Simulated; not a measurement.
The system is CsO2.

```
CELL_PARAMETERS angstrom
-2.23850 2.23850 3.67500
2.23850 -2.23850 3.67500
2.23850 2.23850 -3.67500
ATOMIC_POSITIONS crystal
Cs 0.00000 0.00000 0.00000
O 0.58110 0.58110 0.00000
O 0.41890 0.41890 0.00000
```

Program: an electronic-structure code. Alike in all runs: task band structure; potentials or basis built-in PAW; no spin polarisation; cell as given; k mesh 8 × 8 × 8; cutoff (eV) 420; smearing fermi-dirac 0.05 eV.

**Question.** Order these runs on this cell by their pressure, lowest first.
A. level BLYP
B. level LDA
C. level PBEsol

**Answer.** B (3.0 GPa), C (5.4 GPa), A (8.7 GPa).

Caveats: an odd number of electrons without spin polarisation forces a metal; a magnetic or distorted state may lie lower; the PAW data sets come from PBE, with cores solved anew for the run's functional, which leaves a small shift of forces and pressure; the potentials were made for another functional, which shifts forces and pressure (some runs).

Not every run made on this cell is shown here.

Wall times with 3 atoms in the input: PBEsol band structure, 4.4 s; LDA band structure, 4.5 s; BLYP band structure, 5.8 s. They ran on 2 threads of Arm Neoverse V2. This isn't a like-for-like benchmark. The hosts were shared, so the times are rough. The program was a development build.
